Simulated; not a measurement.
# WN: single points about a listed cell, part 2 of 2

A set of self-consistent runs on WN under random distortions, swapped elements, distortions that keep the symmetry, other functionals, to map its energy surface near the listed cell.

DFT PBE, scalar-relativistic, plane waves, PAW.

### 6 A change within the space group

Against the listed cell: strain xx, yy, zz, yz, xz, xy = +1.1, +1.1, +1.1, +0.0, +0.0, +0.0 %.

File input.yaml:

```yaml
crystal:
  lattice:
    - [0.0, 2.0887062, 2.0887062]
    - [2.0887062, 0.0, 2.0887062]
    - [2.0887062, 2.0887062, 0.0]
  atoms:
    - { symbol: W, position: [0.0, 0.0, 0.0] }
    - { symbol: "N", position: [0.5, 0.5, 0.5] }
basis:
  ecutwfc: 420
kpoints:
  mp_grid: { grid: [18, 18, 18] }
hamiltonian:
  xc: pbe
scf:
  occupations: { method: gaussian, width: 0.1 }
output:
  forces: true
  stress: true
  eigenvalues: true
```

Run with:

```console
$ dft run input.yaml --threads 1 --pin off --max-ram 1331MiB --backend cpu --events-out ev --progress --plain --runs-dir out
```

Output:

```text
Warning: RAYON_NUM_THREADS=1 ignored (pool sized by the plan → 1); use --threads N
Engine: dft, x86_64-unknown-linux-gnu
Pseudopotentials: kind: paw
Pseudopotential: W, paw, valence charge 14, recommended cutoff 420 eV (normal), W.paw
Pseudopotential: N, paw, valence charge 5, recommended cutoff 420 eV (normal), N.paw
Functional definition: PBE
  parameter kappa = 0.804
  parameter beta = 0.06672455060314922
  exchange = pbe_x(kappa = kappa, mu = beta*pi^2/3)
  correlation = pbe_c(beta = beta)
Crystal: 2 atoms, lattice volume = 18.225 Å³
Basis set: ecut = 420 eV, 339 PW (Γ), exchange–correlation on 40×40×40 points (8 copies of the dense FFT grid, shifted against one another)
Bands: 14, of which v1, the nominal top of the filled ones, is band 10 counted from 1 (9 counted from 0)
Symmetry: 48 space group operations
Space group: Fm-3m (ITA 225), of the structure as read, at distance tolerance 2.6e-5 Å
k-points: 195 of 5832
Non-local potential: W, projectors of the file, l = 0: 3, l = 1: 2, l = 2: 2, l = 3: 1
Non-local potential: N, projectors of the file, l = 0: 2, l = 1: 2, l = 2: 1
PAW form: soft (Blöchl's): semilocal exchange-correlation on the pseudo side does not see the compensation charge
PAW one-centre angular grid: W, 590 points (default); XC on 64 Gauss nodes
PAW one-centre angular grid: N, 110 points (default); XC on 64 Gauss nodes
Initial density: superposition of atomic densities (neutral atoms: chi_scale 0, normalization atom), corrected by the library's trained network
Initial wavefunctions: pseudopotential atomic-orbital guess
Functional: x = pbe(κ = 0.804, μ = 0.2195149727645171), c = pbe(β = 0.06672455060314922)
SCF iter   1: F=—  HF=-10767.786830 eV  |F-HF|=—  |Δ(HF+E_count)|=         —  Δρ=3.29e-3  dr2=7.14e-4  ethr=1.77e-3  ⟨swp⟩=5.0  Hψ=12891  notcnv=0
preconditioner: auto → none  [metal: Δε(μ)=0.006 eV  Ē_g=12.579 eV  σ=0.100 eV  W_gap=0.03  n_scr=8 (ndim 8)  ℏωp=28.8 eV  f_vac=0.000  D(μ)=0.87/eV (n_scr^D=8)  sad-step TF]
SCF iter   2: F=—  HF=-10767.787432 eV  |F-HF|=—  |Δ(HF+E_count)|=   6.02e-4  Δρ=1.93e-3  dr2=2.94e-4  ethr=3.76e-6  ⟨swp⟩=1.9  Hψ=5222  notcnv=0
SCF iter   3: F=—  HF=-10767.787616 eV  |F-HF|=—  |Δ(HF+E_count)|=   1.84e-4  Δρ=2.94e-4  dr2=9.58e-6  ethr=1.55e-6  ⟨swp⟩=2.1  Hψ=3602  notcnv=0
SCF iter   4: F=—  HF=-10767.787608 eV  |F-HF|=—  |Δ(HF+E_count)|=   7.91e-6  Δρ=9.54e-5  dr2=5.59e-7  ethr=5.04e-8  ⟨swp⟩=2.2  Hψ=4414  notcnv=0
iter 5 did not close the SCF: its close was put off for the readings that it lacked (scf_convergence_deferred on its scf_iter line)
SCF iter   5: F=-10767.787608 eV  HF=-10767.787608 eV  |F-HF|=5.68e-8  |Δ(HF+E_count)|=   3.50e-7  Δρ=2.46e-5  dr2=7.21e-8  ethr=2.94e-9  ⟨swp⟩=2.0  Hψ=4497  notcnv=0
SCF iter   6: F=-10767.787608 eV  HF=-10767.787608 eV  |F-HF|=2.58e-9  |Δ(HF+E_count)|=   3.10e-8  Δρ=5.41e-6  dr2=3.34e-9  ethr=3.79e-10  ⟨swp⟩=3.5  Hψ=10878  notcnv=0
SCF 1 converged in 6 iterations: F = -10767.787608 eV  dr2 = 3.34e-9
SCF converged after 6 iterations
Free energy (F): -10767.787608 eV
Harris-Foulkes:  -10767.787608 eV  (|F-HF|=2.58e-9)
Internal energy: -10767.783279 eV  (E = F + TS)
E sigma→0 (E₀):  -10767.785444 eV
Entropy (-TS):   -0.004329 eV (-2.165 meV/atom)
Fermi energy:    26.129356 eV
--- Per-component energies (eV) ---
  E_band       = 10.157062
  E_kinetic    = 596.283981
  E_local      = -592.873739  (includes V_loc(G=0)·N_el)
  E_nonlocal   = 47.296531
  E_hartree    = 212.802040
  E_xc         = -330.851245
  E_vxc        = -320.406024  (∫ρ·V_xc dr)
  E_paw        = -8691.140446  (= ΣΔE_a)
  E_vpaw       = -145.746500  (= ΣTr[D̂ρ^β])
  E_aug_tail   = 0.000051  (compensation charges beyond the density's cutoff)
  E_ewald      = -2009.300453
  E_smearing   = -0.004329  (= −TS)
  E_closure    = 0.000000  (closes the sum)
  Σ components = -10767.787608   (vs F -10767.787608, Δ=0.00e0)
--- Forces (eV/Å), atoms counted from 1 ---
  atom   1  W     -0.00000000    -0.00000000     0.00000000
  atom   2  N      0.00000000     0.00000000    -0.00000000
  max |Σ_I F_I| component: 9.60e-30 eV/Å
--- Stress (GPa, compression-positive) ---
       57.475090      -0.000000      -0.000000
       -0.000000      57.475090       0.000000
        0.000000       0.000000      57.475090
  P = ⅓ Tr σ = 57.4751 GPa (574.751 kbar)
--- Band table (eV; the first three rows and the last of 195) ---
  k-point 0: bands = ["-49.6065", "-13.5941", "-13.5941", "-13.5941", "5.5510", "21.5336", "21.5336", "21.5336", "22.4288", "22.4288", "22.4288", "24.7282", "24.7282", "28.5048"]
  k-point 1: bands = ["-49.6041", "-13.6284", "-13.5972", "-13.5972", "5.6419", "20.9370", "21.0945", "21.0945", "22.6068", "22.6068", "22.8076", "25.1768", "25.1768", "28.7284"]
  k-point 2: bands = ["-49.5975", "-13.7262", "-13.6060", "-13.6060", "5.9067", "19.9067", "20.2819", "20.2819", "22.9427", "22.9427", "23.2689", "26.2085", "26.2085", "29.3258"]
  k-point 194: bands = ["-49.5039", "-14.2728", "-14.1777", "-13.9740", "7.7827", "17.2392", "18.0141", "18.0421", "24.3090", "25.6060", "28.6336", "29.6783", "30.2317", "36.8470"]
```

It took 6.6 s on 1 thread of an x86-64 CPU, shared host; peak memory 0.35 GiB.

### 7 A change within the space group

What differs from the listed cell: strain xx, yy, zz, yz, xz, xy = +4.2, +4.2, +4.2, +0.0, +0.0, +0.0 %.

input.yaml, as its differences from that of step 6:

```diff
@@ -2,5 +2,5 @@
   lattice:
-    - [0.0, 2.0887062, 2.0887062]
-    - [2.0887062, 0.0, 2.0887062]
-    - [2.0887062, 2.0887062, 0.0]
+    - [0.0, 2.15125505, 2.15125505]
+    - [2.15125505, 0.0, 2.15125505]
+    - [2.15125505, 2.15125505, 0.0]
   atoms:
```

Run with:

```console
$ dft run input.yaml --threads 1 --pin off --max-ram 1331MiB --backend cpu --events-out ev --progress --plain --runs-dir out
```

Output:

```text
Warning: RAYON_NUM_THREADS=1 ignored (pool sized by the plan → 1); use --threads N
[... 9 set-up lines as earlier in the session ...]
Crystal: 2 atoms, lattice volume = 19.912 Å³
Basis set: ecut = 420 eV, 387 PW (Γ), exchange–correlation on 48×48×48 points (8 copies of the dense FFT grid, shifted against one another)
Bands: 14, of which v1, the nominal top of the filled ones, is band 10 counted from 1 (9 counted from 0)
[... 2 set-up lines as earlier in the session ...]
k-points: 195 of 5832
[... 8 set-up lines as earlier in the session ...]
SCF iter   1: F=—  HF=-10768.141103 eV  |F-HF|=—  |Δ(HF+E_count)|=         —  Δρ=3.05e-3  dr2=4.73e-4  ethr=1.77e-3  ⟨swp⟩=5.0  Hψ=12634  notcnv=0
preconditioner: auto → none  [metal: Δε(μ)=0.016 eV  Ē_g=11.577 eV  σ=0.100 eV  W_gap=0.09  n_scr=8 (ndim 8)  ℏωp=27.6 eV  f_vac=0.000  D(μ)=1.04/eV (n_scr^D=14)  sad-step TF]
SCF iter   2: F=—  HF=-10768.141977 eV  |F-HF|=—  |Δ(HF+E_count)|=   8.74e-4  Δρ=1.76e-3  dr2=1.69e-4  ethr=2.49e-6  ⟨swp⟩=2.5  Hψ=6041  notcnv=0
SCF iter   3: F=—  HF=-10768.142246 eV  |F-HF|=—  |Δ(HF+E_count)|=   2.68e-4  Δρ=2.20e-4  dr2=6.68e-6  ethr=8.88e-7  ⟨swp⟩=2.1  Hψ=3606  notcnv=0
SCF iter   4: F=—  HF=-10768.142242 eV  |F-HF|=—  |Δ(HF+E_count)|=   3.34e-6  Δρ=7.88e-5  dr2=4.27e-7  ethr=3.51e-8  ⟨swp⟩=2.4  Hψ=4370  notcnv=0
iter 5 did not close the SCF: its close was put off for the readings that it lacked (scf_convergence_deferred on its scf_iter line)
SCF iter   5: F=-10768.142243 eV  HF=-10768.142243 eV  |F-HF|=4.98e-9  |Δ(HF+E_count)|=   2.52e-7  Δρ=8.31e-6  dr2=7.67e-9  ethr=2.25e-9  ⟨swp⟩=2.0  Hψ=4335  notcnv=0
SCF iter   6: F=-10768.142243 eV  HF=-10768.142243 eV  |F-HF|=1.01e-9  |Δ(HF+E_count)|=   1.25e-9  Δρ=3.37e-6  dr2=1.32e-9  ethr=4.03e-11  ⟨swp⟩=3.2  Hψ=9024  notcnv=0
SCF 1 converged in 6 iterations: F = -10768.142243 eV  dr2 = 1.32e-9
SCF converged after 6 iterations
Free energy (F): -10768.142243 eV
Harris-Foulkes:  -10768.142243 eV  (|F-HF|=1.01e-9)
Internal energy: -10768.137052 eV  (E = F + TS)
E sigma→0 (E₀):  -10768.139647 eV
Entropy (-TS):   -0.005190 eV (-2.595 meV/atom)
Fermi energy:    23.674926 eV
--- Per-component energies (eV) ---
  E_band       = -29.657282
  E_kinetic    = 587.923017
  E_local      = -663.929831  (includes V_loc(G=0)·N_el)
  E_nonlocal   = 46.599978
  E_hartree    = 230.884911
  E_xc         = -328.403358
  E_vxc        = -317.156545  (∫ρ·V_xc dr)
  E_paw        = -8690.332818  (= ΣΔE_a)
  E_vpaw       = -144.862854  (= ΣTr[D̂ρ^β])
  E_aug_tail   = 0.000055  (compensation charges beyond the density's cutoff)
  E_ewald      = -1950.879006
  E_smearing   = -0.005190  (= −TS)
  E_closure    = -0.000000  (closes the sum)
  Σ components = -10768.142243   (vs F -10768.142243, Δ=0.00e0)
--- Forces (eV/Å), atoms counted from 1 ---
  atom   1  W     -0.00000000     0.00000000    -0.00000000
  atom   2  N      0.00000000    -0.00000000     0.00000000
  max |Σ_I F_I| component: 3.35e-30 eV/Å
--- Stress (GPa, compression-positive) ---
       13.233770      -0.000000       0.000000
        0.000000      13.233770      -0.000000
        0.000000      -0.000000      13.233770
  P = ⅓ Tr σ = 13.2338 GPa (132.338 kbar)
--- Band table (eV; the first three rows and the last of 195) ---
  k-point 0: bands = ["-52.0150", "-16.0359", "-16.0359", "-16.0359", "4.0076", "19.4709", "19.4709", "19.4709", "20.4134", "20.4134", "20.4134", "22.4342", "22.4342", "25.3279"]
  k-point 1: bands = ["-52.0135", "-16.0601", "-16.0382", "-16.0382", "4.0847", "18.9299", "19.0846", "19.0846", "20.5681", "20.5681", "20.7328", "22.8327", "22.8327", "25.5594"]
  k-point 2: bands = ["-52.0092", "-16.1290", "-16.0449", "-16.0449", "4.3097", "17.9590", "18.3530", "18.3530", "20.8688", "20.8688", "21.1321", "23.7546", "23.7546", "26.1697"]
  k-point 194: bands = ["-51.9488", "-16.5262", "-16.4577", "-16.3091", "6.0637", "15.5080", "16.0814", "16.1189", "22.0741", "23.2403", "25.8286", "26.6248", "27.1732", "33.2446"]
```

Run time: 6.7 s. Hardware: 1 thread of an x86-64 CPU, shared host; peak memory 0.35 GiB.

### 8 Functional and cell changed: r2SCAN

The change: strain xx, yy, zz, yz, xz, xy = -1.1, -1.1, -1.1, +0.0, +0.0, +0.0 %.

File input.yaml:

```yaml
crystal:
  lattice:
    - [0.0, 2.04156225, 2.04156225]
    - [2.04156225, 0.0, 2.04156225]
    - [2.04156225, 2.04156225, 0.0]
  atoms:
    - { symbol: W, position: [0.0, 0.0, 0.0] }
    - { symbol: "N", position: [0.5, 0.5, 0.5] }
basis:
  ecutwfc: 500
kpoints:
  mp_grid: { grid: [18, 18, 18] }
hamiltonian:
  xc: r2scan
scf:
  occupations: { method: gaussian, width: 0.1 }
output:
  forces: true
  stress: true
  eigenvalues: true
```

Run with:

```console
$ dft run input.yaml --threads 1 --pin off --max-ram 1331MiB --backend cpu --events-out ev --progress --plain --runs-dir out
```

Output:

```text
Warning: RAYON_NUM_THREADS=1 ignored (pool sized by the plan → 1); use --threads N
[... 2 set-up lines as earlier in the session ...]
Pseudopotential: W, paw, valence charge 14, recommended cutoff 500 eV (meta_gga), W.paw
Pseudopotential: N, paw, valence charge 5, recommended cutoff 500 eV (meta_gga), N.paw
Functional definition: r2SCAN
  parameter k0 = 0.174
  parameter k1 = 0.065
  parameter a1 = 4.9479
  exchange = r2scan_x(k0 = k0, k1 = k1, a1 = a1)
  correlation = r2scan_c
Crystal: 2 atoms, lattice volume = 17.018 Å³
Basis set: ecut = 500 eV, 411 PW (Γ), exchange–correlation on 96×96×96 points (64 copies of the dense FFT grid, shifted against one another)
Bands: 14, of which v1, the nominal top of the filled ones, is band 10 counted from 1 (9 counted from 0)
[... 2 set-up lines as earlier in the session ...]
k-points: 195 of 5832
[... 3 set-up lines as earlier in the session ...]
PAW frozen core: W, regenerated for the run's functional (the file was generated under x = pbe(κ = 0.804, μ = 0.2195149727645171), c = pbe(β = 0.06672455060314922))
PAW frozen core: N, regenerated for the run's functional (the file was generated under x = pbe(κ = 0.804, μ = 0.2195149727645171), c = pbe(β = 0.06672455060314922))
PAW one-centre angular grid: W, 590 points (default); XC on 160 Gauss nodes
PAW one-centre angular grid: N, 302 points (default); XC on 160 Gauss nodes
[... 2 set-up lines as earlier in the session ...]
Functional: x = r2scan, c = r2scan; τ floored in thin density (d = 2e-4 eV/Å³)
SCF iter   1: F=—  HF=-10780.510134 eV  |F-HF|=—  |Δ(HF+E_count)|=         —  Δρ=8.55e-3  dr2=4.96e-3  dr2_τ=3.01e-1  ethr=1.77e-3  ⟨swp⟩=5.4  Hψ=15043  notcnv=0
preconditioner: auto → none  [metal: Δε(μ)=0.016 eV  Ē_g=14.071 eV  σ=0.100 eV  W_gap=0.09  n_scr=8 (ndim 8)  ℏωp=29.9 eV  f_vac=0.000  D(μ)=0.75/eV (n_scr^D=8)  sad-step TF]
SCF iter   2: F=—  HF=-10780.632239 eV  |F-HF|=—  |Δ(HF+E_count)|=   1.22e-1  Δρ=7.35e-3  dr2=4.34e-3  dr2_τ=5.31e-4  ethr=2.61e-5  ⟨swp⟩=2.0  Hψ=6737  notcnv=0  defer=89
SCF iter   3: F=—  HF=-10780.633154 eV  |F-HF|=—  |Δ(HF+E_count)|=   9.15e-4  Δρ=2.79e-3  dr2=3.62e-4  dr2_τ=7.83e-5  ethr=2.28e-5  ⟨swp⟩=2.1  Hψ=3783  notcnv=0  defer=89
SCF iter   4: F=—  HF=-10780.633497 eV  |F-HF|=—  |Δ(HF+E_count)|=   3.42e-4  Δρ=1.03e-3  dr2=1.38e-4  dr2_τ=1.38e-5  ethr=1.90e-6  ⟨swp⟩=2.9  Hψ=4320  notcnv=0  defer=89
SCF iter   5: F=—  HF=-10780.633480 eV  |F-HF|=—  |Δ(HF+E_count)|=   1.64e-5  Δρ=5.72e-4  dr2=5.61e-5  dr2_τ=2.74e-6  ethr=7.28e-7  ⟨swp⟩=2.5  Hψ=4549  notcnv=0  defer=89
SCF iter   6: F=—  HF=-10780.633475 eV  |F-HF|=—  |Δ(HF+E_count)|=   4.76e-6  Δρ=2.43e-4  dr2=8.73e-6  dr2_τ=3.90e-7  ethr=2.95e-7  ⟨swp⟩=1.6  Hψ=3075  notcnv=0  defer=89
SCF iter   7: F=—  HF=-10780.633475 eV  |F-HF|=—  |Δ(HF+E_count)|=   2.12e-7  Δρ=5.08e-5  dr2=3.69e-7  dr2_τ=1.66e-8  ethr=4.59e-8  ⟨swp⟩=2.3  Hψ=3627  notcnv=0  defer=89
SCF iter   8: F=-10780.633475 eV  HF=-10780.633475 eV  |F-HF|=8.93e-10  |Δ(HF+E_count)|=   4.13e-9  Δρ=5.44e-6  dr2=3.59e-9  dr2_τ=2.53e-10  ethr=5.26e-10  ⟨swp⟩=7.6  Hψ=13282  notcnv=0
SCF 1 converged in 8 iterations: F = -10780.633475 eV  dr2 = 3.59e-9
SCF converged after 8 iterations
Free energy (F): -10780.633475 eV
Harris-Foulkes:  -10780.633475 eV  (|F-HF|=8.93e-10)
Internal energy: -10780.629407 eV  (E = F + TS)
E sigma→0 (E₀):  -10780.631441 eV
Entropy (-TS):   -0.004068 eV (-2.034 meV/atom)
Fermi energy:    28.143085 eV
--- Per-component energies (eV) ---
  E_band       = 25.680160
  E_kinetic    = 604.984593
  E_local      = -539.956026  (includes V_loc(G=0)·N_el)
  E_nonlocal   = 48.747759
  E_hartree    = 200.691956
  E_xc         = -314.405516
  E_vxc        = -352.516453  (∫ρ·V_xc dr)
  E_paw        = -8724.375218  (= ΣΔE_a)
  E_vpaw       = -155.546141  (= ΣTr[D̂ρ^β])
  E_aug_tail   = -0.000031  (compensation charges beyond the density's cutoff)
  E_vtau       = 18.582037  (kinetic-family band-sum trace: ∫τ·v_τ [+ j·A + Jᵃ·Aᵃ] dr)
  E_ewald      = -2055.699410
  E_core_change = -0.617513  (= ΣΔE_core)
  E_smearing   = -0.004068  (= −TS)
  E_closure    = 0.000000  (closes the sum)
  Σ components = -10780.633475   (vs F -10780.633475, Δ=0.00e0)
--- Forces (eV/Å), atoms counted from 1 ---
  atom   1  W     -0.00000000    -0.00000000    -0.00000000
  atom   2  N      0.00000000    -0.00000000    -0.00000000
  max |Σ_I F_I| component: 5.65e-30 eV/Å
--- Stress (GPa, compression-positive) ---
       99.199404       0.000000       0.000000
        0.000000      99.199404       0.000000
       -0.000000      -0.000000      99.199404
  P = ⅓ Tr σ = 99.1994 GPa (991.994 kbar)
--- Band table (eV; the first three rows and the last of 195) ---
  k-point 0: bands = ["-49.6656", "-12.9570", "-12.9570", "-12.9570", "5.7177", "22.9402", "22.9402", "22.9402", "23.9339", "23.9339", "23.9339", "26.6837", "26.6837", "31.4415"]
  k-point 1: bands = ["-49.6622", "-13.0041", "-12.9609", "-12.9609", "5.8232", "22.2943", "22.4625", "22.4625", "24.1340", "24.1340", "24.3607", "27.1736", "27.1736", "31.6707"]
  k-point 2: bands = ["-49.6523", "-13.1373", "-12.9720", "-12.9720", "6.1297", "21.1829", "21.5689", "21.5689", "24.5135", "24.5135", "24.8959", "28.3156", "28.3156", "32.2889"]
  k-point 194: bands = ["-49.5124", "-13.8523", "-13.7268", "-13.4649", "8.0513", "18.2714", "19.2428", "19.3232", "26.0639", "27.5129", "30.9119", "32.4011", "33.0415", "40.6260"]
```

It took 15 s on 1 thread of an x86-64 CPU, shared host; peak memory 0.42 GiB.

### 9 A change within the space group

The change: strain xx, yy, zz, yz, xz, xy = +0.5, +0.5, +0.5, +0.0, +0.0, +0.0 %.

File input.yaml:

```yaml
crystal:
  lattice:
    - [0.0, 2.0755728, 2.0755728]
    - [2.0755728, 0.0, 2.0755728]
    - [2.0755728, 2.0755728, 0.0]
  atoms:
    - { symbol: W, position: [0.0, 0.0, 0.0] }
    - { symbol: "N", position: [0.5, 0.5, 0.5] }
basis:
  ecutwfc: 420
kpoints:
  mp_grid: { grid: [18, 18, 18] }
hamiltonian:
  xc: pbe
scf:
  occupations: { method: gaussian, width: 0.1 }
output:
  forces: true
  stress: true
  eigenvalues: true
  populations: true
```

Run with:

```console
$ dft run input.yaml --threads 1 --pin off --max-ram 1331MiB --backend cpu --events-out ev --progress --plain --runs-dir out
```

Output:

```text
Warning: RAYON_NUM_THREADS=1 ignored (pool sized by the plan → 1); use --threads N
[... 9 set-up lines as earlier in the session ...]
Crystal: 2 atoms, lattice volume = 17.883 Å³
Basis set: ecut = 420 eV, 339 PW (Γ), exchange–correlation on 40×40×40 points (8 copies of the dense FFT grid, shifted against one another)
Bands: 14, of which v1, the nominal top of the filled ones, is band 10 counted from 1 (9 counted from 0)
[... 2 set-up lines as earlier in the session ...]
k-points: 195 of 5832
[... 8 set-up lines as earlier in the session ...]
SCF iter   1: F=—  HF=-10767.652074 eV  |F-HF|=—  |Δ(HF+E_count)|=         —  Δρ=3.39e-3  dr2=8.41e-4  ethr=1.77e-3  ⟨swp⟩=5.0  Hψ=12970  notcnv=0
preconditioner: auto → none  [metal: Δε(μ)=0.008 eV  Ē_g=12.801 eV  σ=0.100 eV  W_gap=0.04  n_scr=8 (ndim 8)  ℏωp=29.1 eV  f_vac=0.000  D(μ)=0.84/eV (n_scr^D=8)  sad-step TF]
SCF iter   2: F=—  HF=-10767.652644 eV  |F-HF|=—  |Δ(HF+E_count)|=   5.70e-4  Δρ=2.02e-3  dr2=3.61e-4  ethr=4.42e-6  ⟨swp⟩=1.9  Hψ=5209  notcnv=0
SCF iter   3: F=—  HF=-10767.652800 eV  |F-HF|=—  |Δ(HF+E_count)|=   1.56e-4  Δρ=3.36e-4  dr2=1.24e-5  ethr=1.90e-6  ⟨swp⟩=2.2  Hψ=3642  notcnv=0
SCF iter   4: F=—  HF=-10767.652789 eV  |F-HF|=—  |Δ(HF+E_count)|=   1.09e-5  Δρ=1.10e-4  dr2=7.35e-7  ethr=6.53e-8  ⟨swp⟩=2.0  Hψ=4322  notcnv=0
SCF iter   5: F=—  HF=-10767.652790 eV  |F-HF|=—  |Δ(HF+E_count)|=   4.62e-7  Δρ=2.94e-5  dr2=1.01e-7  ethr=3.87e-9  ⟨swp⟩=2.0  Hψ=4526  notcnv=0
SCF iter   6: F=-10767.652790 eV  HF=-10767.652790 eV  |F-HF|=3.82e-9  |Δ(HF+E_count)|=   4.41e-8  Δρ=6.55e-6  dr2=4.93e-9  ethr=5.26e-10  ⟨swp⟩=5.7  Hψ=11074  notcnv=0
SCF 1 converged in 6 iterations: F = -10767.652790 eV  dr2 = 4.93e-9
SCF converged after 6 iterations
Free energy (F): -10767.652790 eV
Harris-Foulkes:  -10767.652790 eV  (|F-HF|=3.82e-9)
Internal energy: -10767.648612 eV  (E = F + TS)
E sigma→0 (E₀):  -10767.650701 eV
Entropy (-TS):   -0.004178 eV (-2.089 meV/atom)
Fermi energy:    26.676375 eV
--- Per-component energies (eV) ---
  E_band       = 19.037887
  E_kinetic    = 598.223870
  E_local      = -577.639299  (includes V_loc(G=0)·N_el)
  E_nonlocal   = 47.487087
  E_hartree    = 209.030625
  E_xc         = -331.400198
  E_vxc        = -321.133016  (∫ρ·V_xc dr)
  E_paw        = -8691.336245  (= ΣΔE_a)
  E_vpaw       = -145.960396  (= ΣTr[D̂ρ^β])
  E_aug_tail   = 0.000057  (compensation charges beyond the density's cutoff)
  E_ewald      = -2022.014508
  E_smearing   = -0.004178  (= −TS)
  E_closure    = -0.000000  (closes the sum)
  Σ components = -10767.652790   (vs F -10767.652790, Δ=0.00e0)
--- Forces (eV/Å), atoms counted from 1 ---
  atom   1  W     -0.00000000     0.00000000    -0.00000000
  atom   2  N      0.00000000    -0.00000000    -0.00000000
  max |Σ_I F_I| component: 5.13e-30 eV/Å
--- Stress (GPa, compression-positive) ---
       69.172896      -0.000000       0.000000
       -0.000000      69.172896      -0.000000
        0.000000       0.000000      69.172896
  P = ⅓ Tr σ = 69.1729 GPa (691.729 kbar)
--- Band table (eV; the first three rows and the last of 195) ---
  k-point 0: bands = ["-49.0723", "-13.0502", "-13.0502", "-13.0502", "5.9014", "21.9953", "21.9953", "21.9953", "22.8762", "22.8762", "22.8762", "25.2391", "25.2391", "29.2161"]
  k-point 1: bands = ["-49.0698", "-13.0872", "-13.0534", "-13.0534", "5.9956", "21.3851", "21.5440", "21.5440", "23.0598", "23.0598", "23.2693", "25.6995", "25.6995", "29.4383"]
  k-point 2: bands = ["-49.0625", "-13.1925", "-13.0628", "-13.0628", "6.2700", "20.3415", "20.7127", "20.7127", "23.4033", "23.4033", "23.7441", "26.7561", "26.7561", "30.0332"]
  k-point 194: bands = ["-48.9599", "-13.7768", "-13.6750", "-13.4574", "8.1686", "17.6269", "18.4429", "18.4878", "24.8075", "26.1328", "29.2614", "30.3605", "30.9228", "37.6541"]
--- Löwdin populations: 2 sites ---
  site symbol       q [e]
     0      W     13.2438
     1      N      5.6623
  spilling = 0.004945 (of n_electrons = 19.000000)
```

Wall time 8.9 s (1 thread of an x86-64 CPU, shared host); peak memory 0.34 GiB.

Site by site:

| atom | Löwdin electrons |
| --- | --- |
| W1 | 13.24 |
| N2 | 5.66 |

### 10 Summary of results

This closing draws on all 2 parts.

| step | case | energy (meV/atom) | pressure (GPa) | largest force (eV/Å) | gap on the mesh (eV) |
| --- | --- | --- | --- | --- | --- |
| 2 | random moves and strain, cell strained | +0.0 | 22.2 | 0.63 | 0.00 |
| 4 | one element swapped, cell strained: W → Hf | n/a | 59.1 | 0.00 | 0.00 |
| 5 | functional and cell changed: PBEsol | n/a | 75.5 | 0.00 | 0.00 |
| 6 | a change within the space group | +147.2* | 57.5 | 0.00 | 0.00 |
| 7 | a change within the space group | -29.9* | 13.2 | 0.00 | 0.00 |
| 8 | functional and cell changed: r2SCAN | n/a | 99.2 | 0.00 | 0.00 |
| 9 | a change within the space group | +214.6* | 69.2 | 0.00 | 0.00 |

Energies are counted from step 2, with the smearing taken to zero; a star marks another k mesh, which can shift energies by itself, so starred rows don't rank against the others. Other atoms or functionals have another zero of energy (n/a). A gap of 0.00 means none on the mesh at this level.

What this shows: Among the distorted cells of the listed formula and level the largest force, 0.63 eV/Å, comes in step 2, shared by 2 atoms. The pressure is 69.2 GPa in the smallest cell and 13.2 GPa in the largest; between them shape and moved atoms count too. The distorted cells of the listed formula and level show no gap on the mesh. Spin-orbit coupling is left out for Hf, W. Spin polarisation is off in the runs that give these values; a magnetic solution could lie lower.
